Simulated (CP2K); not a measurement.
# SnS (Fm-3m) in CP2K: reference runs, part 2 of 2

CP2K 2026.2. The steps go on from the part before.

## 4. Single point, PBE, 24.39 Å³/atom

sns_eos.inp

```
&GLOBAL
  PROJECT sns_eos
  RUN_TYPE ENERGY_FORCE
  PRINT_LEVEL LOW
&END GLOBAL
&FORCE_EVAL
  METHOD QS
  STRESS_TENSOR ANALYTICAL
  &DFT
    BASIS_SET_FILE_NAME BASIS_MOLOPT_UZH
    POTENTIAL_FILE_NAME POTENTIAL_UZH
    &MGRID
      CUTOFF 450
      REL_CUTOFF 60
      NGRIDS 5
    &END MGRID
    &QS
      METHOD GPW
      EPS_DEFAULT 1.0E-10
    &END QS
    &KPOINTS
      SCHEME MONKHORST-PACK 8 8 8
      GAMMA_CENTERED T
      SYMMETRY T
      SYMMETRY_BACKEND SPGLIB
    &END KPOINTS
    &SCF
      SCF_GUESS ATOMIC
      EPS_SCF 1.0E-6
      MAX_SCF 100
      ADDED_MOS 10
      CHOLESKY OFF
      EPS_EIGVAL 1.0E-7
      &DIAGONALIZATION ON
        ALGORITHM STANDARD
      &END DIAGONALIZATION
      &MIXING ON
        METHOD BROYDEN_MIXING
        ALPHA 0.4
        BETA 1.5
        NBUFFER 8
      &END MIXING
      &SMEAR ON
        METHOD FERMI_DIRAC
        ELECTRONIC_TEMPERATURE [K] 580.226
      &END SMEAR
    &END SCF
    &XC
      &XC_FUNCTIONAL
        &GGA_X_PBE
        &END GGA_X_PBE
        &GGA_C_PBE
        &END GGA_C_PBE
      &END XC_FUNCTIONAL
    &END XC
    &PRINT
      &KPOINTS ON
      &END KPOINTS
      &MULLIKEN ON
      &END MULLIKEN
      &MO ON
        ENERGIES T
        OCCUPATION_NUMBERS T
        &EACH
          QS_SCF 0
        &END EACH
        ADD_LAST NUMERIC
      &END MO
    &END PRINT
  &END DFT
  &SUBSYS
    &CELL
      A 4.1012193309 0.0000000000 0.0000000000
      B 2.0506096654 3.5517601270 0.0000000000
      C 2.0506096654 1.1839200423 3.3486315613
      PERIODIC XYZ
    &END CELL
    &COORD
      Sn  4.1012193309 2.3678400847 1.6743157806
      S   0.0000000000 0.0000000000 0.0000000000
    &END COORD
    &KIND Sn
      BASIS_SET TZVP-MOLOPT-PBE-GTH-q4
      POTENTIAL GTH-PBE-q4
    &END KIND
    &KIND S
      BASIS_SET TZVP-MOLOPT-PBE-GTH-q6
      POTENTIAL GTH-PBE-q6
    &END KIND
    &PRINT
      &ATOMIC_COORDINATES ON
      &END ATOMIC_COORDINATES
      &CELL ON
      &END CELL
    &END PRINT
  &END SUBSYS
  &PRINT
    &FORCES ON
    &END FORCES
    &STRESS_TENSOR ON
    &END STRESS_TENSOR
  &END PRINT
&END FORCE_EVAL
```

Started as:

```
$ OMP_NUM_THREADS=1 cp2k.psmp -i sns_eos.inp -o sns_eos.out
```

It converged, with:

```
Free energy            : -373.7130 eV
Pressure               : 2.1 GPa
Band gap on the k mesh : 0.60 eV, direct
Mulliken charges       : Sn +0.75; S -0.75 e
```

Caveat: Mulliken charges move with the basis; spin-orbit coupling is left out, which moves the levels of the heavy elements; the basis of atomic orbitals isn't converged, which shifts pressures, moduli and gaps.

## 5. Single point, PBE, 23.90 Å³/atom (volume scaled by 0.98)

Changes to sns_eos.inp since step 4:

```diff
@@ -11,2 +11,3 @@
     POTENTIAL_FILE_NAME POTENTIAL_UZH
+    WFN_RESTART_FILE_NAME previous-RESTART.kp
     &MGRID
@@ -27,3 +28,3 @@
     &SCF
-      SCF_GUESS ATOMIC
+      SCF_GUESS RESTART
       EPS_SCF 1.0E-6
@@ -72,5 +73,5 @@
     &CELL
-      A 4.1012193309 0.0000000000 0.0000000000
-      B 2.0506096654 3.5517601270 0.0000000000
-      C 2.0506096654 1.1839200423 3.3486315613
+      A 4.0736935396 0.0000000000 0.0000000000
+      B 2.0368467697 3.5279220925 0.0000000000
+      C 2.0368467697 1.1759740308 3.3261568468
       PERIODIC XYZ
@@ -78,3 +79,3 @@
     &COORD
-      Sn  4.1012193309 2.3678400847 1.6743157806
+      Sn  4.0736935395 2.3519480616 1.6630784234
       S   0.0000000000 0.0000000000 0.0000000000
```

Started as:

```
$ OMP_NUM_THREADS=1 cp2k.psmp -i sns_eos.inp -o sns_eos.out
```

Hardware: 1 thread of Arm Neoverse V1, shared host.

It converged, with:

| Property | Result |
| --- | --- |
| Free energy | -373.6962 eV |
| Pressure | 3.4 GPa |
| Band gap on the k mesh | 0.66 eV, indirect (least direct gap 0.69 eV) |
| Mulliken charges | Sn +0.75; S -0.75 e |

Caveat: Mulliken charges move with the basis; spin-orbit coupling is left out, which moves the levels of the heavy elements; the basis of atomic orbitals isn't converged, which shifts pressures, moduli and gaps.

## 6. Single point, PBE, 24.88 Å³/atom (volume scaled by 1.02)

Changes to sns_eos.inp since step 5:

```diff
@@ -73,5 +73,5 @@
     &CELL
-      A 4.0736935396 0.0000000000 0.0000000000
-      B 2.0368467697 3.5279220925 0.0000000000
-      C 2.0368467697 1.1759740308 3.3261568468
+      A 4.1283805154 0.0000000000 0.0000000000
+      B 2.0641902576 3.5752824027 0.0000000000
+      C 2.0641902576 1.1917608009 3.3708085756
       PERIODIC XYZ
@@ -79,3 +79,3 @@
     &COORD
-      Sn  4.0736935395 2.3519480616 1.6630784234
+      Sn  4.1283805153 2.3835216018 1.6854042878
       S   0.0000000000 0.0000000000 0.0000000000
```

Potentials or basis: POTENTIAL_UZH Sn GTH-PBE-q4, S GTH-PBE-q6; TZVP-MOLOPT-PBE-GTH basis.

Started as:

```
$ OMP_NUM_THREADS=1 cp2k.psmp -i sns_eos.inp -o sns_eos.out
```

Hardware: 1 thread of Arm Neoverse V1, shared host.

The run converged. Its results:

```
Free energy            : -373.7223 eV
Pressure               : 0.9 GPa
Band gap on the k mesh : 0.50 eV, direct
Mulliken charges       : Sn +0.75; S -0.75 e
```

Caveat: Mulliken charges move with the basis; spin-orbit coupling is left out, which moves the levels of the heavy elements; the basis of atomic orbitals isn't converged, which shifts pressures, moduli and gaps.

## 7. Single point, PBE, 23.41 Å³/atom (volume scaled by 0.96)

Changes to sns_eos.inp since step 6:

```diff
@@ -73,5 +73,5 @@
     &CELL
-      A 4.1283805154 0.0000000000 0.0000000000
-      B 2.0641902576 3.5752824027 0.0000000000
-      C 2.0641902576 1.1917608009 3.3708085756
+      A 4.0457906533 0.0000000000 0.0000000000
+      B 2.0228953266 3.5037574841 0.0000000000
+      C 2.0228953266 1.1679191613 3.3033742356
       PERIODIC XYZ
@@ -79,3 +79,3 @@
     &COORD
-      Sn  4.1283805153 2.3835216018 1.6854042878
+      Sn  4.0457906533 2.3358383227 1.6516871178
       S   0.0000000000 0.0000000000 0.0000000000
```

Started as:

```
$ OMP_NUM_THREADS=1 cp2k.psmp -i sns_eos.inp -o sns_eos.out
```

Hardware: 1 thread of Arm Neoverse V1, shared host.

The run converged. Its results:

* Free energy: -373.6710 eV
* Pressure: 4.9 GPa
* Band gap on the k mesh: 0.68 eV, indirect (least direct gap 0.80 eV)
* Mulliken charges: Sn +0.75; S -0.75 e

Caveat: Mulliken charges move with the basis; spin-orbit coupling is left out, which moves the levels of the heavy elements; the basis of atomic orbitals isn't converged, which shifts pressures, moduli and gaps.

## 8. Single point, PBE, 25.36 Å³/atom (volume scaled by 1.04)

Changes to sns_eos.inp since step 7:

```diff
@@ -73,5 +73,5 @@
     &CELL
-      A 4.0457906533 0.0000000000 0.0000000000
-      B 2.0228953266 3.5037574841 0.0000000000
-      C 2.0228953266 1.1679191613 3.3033742356
+      A 4.1551889322 0.0000000000 0.0000000000
+      B 2.0775944661 3.5984991728 0.0000000000
+      C 2.0775944661 1.1994997242 3.3926975563
       PERIODIC XYZ
@@ -79,3 +79,3 @@
     &COORD
-      Sn  4.0457906533 2.3358383227 1.6516871178
+      Sn  4.1551889322 2.3989994485 1.6963487781
       S   0.0000000000 0.0000000000 0.0000000000
```

Started as:

```
$ OMP_NUM_THREADS=1 cp2k.psmp -i sns_eos.inp -o sns_eos.out
```

Results (log left out):

```
Free energy            : -373.7247 eV
Pressure               : -0.1 GPa
Band gap on the k mesh : 0.42 eV, direct
Mulliken charges       : Sn +0.75; S -0.75 e
```

Caveat: Mulliken charges move with the basis; spin-orbit coupling is left out, which moves the levels of the heavy elements; the basis of atomic orbitals isn't converged, which shifts pressures, moduli and gaps.

## 9. Single point, PBE, 22.93 Å³/atom (volume scaled by 0.94)

Changes to sns_eos.inp since step 8:

```diff
@@ -73,5 +73,5 @@
     &CELL
-      A 4.1551889322 0.0000000000 0.0000000000
-      B 2.0775944661 3.5984991728 0.0000000000
-      C 2.0775944661 1.1994997242 3.3926975563
+      A 4.0174974853 0.0000000000 0.0000000000
+      B 2.0087487426 3.4792548819 0.0000000000
+      C 2.0087487426 1.1597516273 3.2802729607
       PERIODIC XYZ
@@ -79,3 +79,3 @@
     &COORD
-      Sn  4.1551889322 2.3989994485 1.6963487781
+      Sn  4.0174974852 2.3195032546 1.6401364804
       S   0.0000000000 0.0000000000 0.0000000000
```

Potentials or basis: POTENTIAL_UZH Sn GTH-PBE-q4, S GTH-PBE-q6; TZVP-MOLOPT-PBE-GTH basis.

Started as:

```
$ OMP_NUM_THREADS=1 cp2k.psmp -i sns_eos.inp -o sns_eos.out
```

Results (log left out):

```yaml
Free_energy: -373.6367 eV
Pressure: 6.4 GPa
Band_gap_on_the_k_mesh: 0.71 eV, indirect (least direct gap 0.90 eV)
Mulliken_charges: Sn +0.74; S -0.74 e
```

Caveat: Mulliken charges move with the basis; spin-orbit coupling is left out, which moves the levels of the heavy elements; the basis of atomic orbitals isn't converged, which shifts pressures, moduli and gaps.

## 10. Single point, PBE, 25.85 Å³/atom (volume scaled by 1.06)

Changes to sns_eos.inp since step 9:

```diff
@@ -73,5 +73,5 @@
     &CELL
-      A 4.0174974853 0.0000000000 0.0000000000
-      B 2.0087487426 3.4792548819 0.0000000000
-      C 2.0087487426 1.1597516273 3.2802729607
+      A 4.1816558174 0.0000000000 0.0000000000
+      B 2.0908279086 3.6214201677 0.0000000000
+      C 2.0908279086 1.2071400559 3.4143076775
       PERIODIC XYZ
@@ -79,3 +79,3 @@
     &COORD
-      Sn  4.0174974852 2.3195032546 1.6401364804
+      Sn  4.1816558173 2.4142801118 1.7071538388
       S   0.0000000000 0.0000000000 0.0000000000
```

Started as:

```
$ OMP_NUM_THREADS=1 cp2k.psmp -i sns_eos.inp -o sns_eos.out
```

Hardware: 1 thread of Arm Neoverse V1, shared host.

It converged, with:

```
Free energy            : -373.7210 eV
Pressure               : -1.1 GPa
Band gap on the k mesh : 0.33 eV, direct
Mulliken charges       : Sn +0.75; S -0.75 e
```

Caveat: Mulliken charges move with the basis; spin-orbit coupling is left out, which moves the levels of the heavy elements; the basis of atomic orbitals isn't converged, which shifts pressures, moduli and gaps.

## 11. Equation of state, PBE

Potentials or basis: POTENTIAL_UZH Sn GTH-PBE-q4, S GTH-PBE-q6; TZVP-MOLOPT-PBE-GTH basis.

This step only gathers the single runs of the series.

Results:

* Equilibrium volume: 25.31 Å³/atom
* Bulk modulus: 53 GPa
* Pressure derivative of the bulk modulus: 4.1

Energy against volume, from the lowest point:
| volume (Å³/atom) | energy (meV/atom) |
| --- | --- |
| 22.926 | 44.03 |
| 23.413 | 26.85 |
| 23.901 | 14.28 |
| 24.389 | 5.87 |
| 24.877 | 1.23 |
| 25.365 | 0.00 |
| 25.852 | 1.86 |

Caveat: the basis of atomic orbitals isn't converged, which shifts pressures, moduli and gaps. PBE usually gives volumes a little too large and moduli too small.

## 12. The runs side by side

```tsv
task	cell	NGRIDS	gap on the mesh (eV)	pressure (GPa)
single point	as given	4	0.60	2.1
single point	atoms moved at random, drawn with an rms of 0.05 Å	5	0.59	2.2
equation of state	as given	5	-	-
```

Alike in all rows: level PBE; potentials or basis POTENTIAL_UZH Sn GTH-PBE-q4, S GTH-PBE-q6; TZVP-MOLOPT-PBE-GTH basis; no spin polarisation; k mesh 8 × 8 × 8; smearing fermi-dirac 0.05 eV.

Caveats: the basis of atomic orbitals isn't converged, which shifts pressures, moduli and gaps; spin-orbit coupling is left out, which moves the levels of the heavy elements (some runs).

Absolute energies hang on the potentials; compare differences alone.
